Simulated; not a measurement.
CaCl$_{2}$: strain energy, fitted

CaCl$_{2}$, Pnnm, a = 6.023 Å, b = 6.307 Å, c = 4.047 Å. The program: LDA, PAW, 420 eV, Γ-centred 4×4×6 mesh on 6 atoms, Gaussian smearing 0.02 eV; no spin polarisation. Series: biaxial strain in the a-b plane, c and atoms relaxed; x is the strain in per cent. y is the free energy over the unstrained cell, V0 = 25.624 Å³/atom.

```
x (%) y (meV/atom)
 -3.0             ?
 -2.0          3.58
 -1.0          0.88
  0.0          0.00
  1.0          0.79
  2.0          3.09
  3.0          6.72
```

**Question.** Fit y = c2 x² + c3 x³ to the other rows, turn c2 into a modulus, and predict the missing energy.

**Answer.** Least squares on the rows shown. y = 0.8352 x² − 0.02973 x³. In eV per unit strain² c2 is 8.352; M is the biaxial modulus (E = M V0 ε²): 8.352 × 160.2 / (25.624) = 52 GPa. At x = -3.0 the fit asked for gives 8.32 meV/atom. The run gave 8.22 meV/atom, so the fit is 0.10 meV/atom too high, a small miss on the scale of the series.

Cost: 7 runs of about 5.1 core-minutes in all, on Arm Neoverse V1 (shared hosts).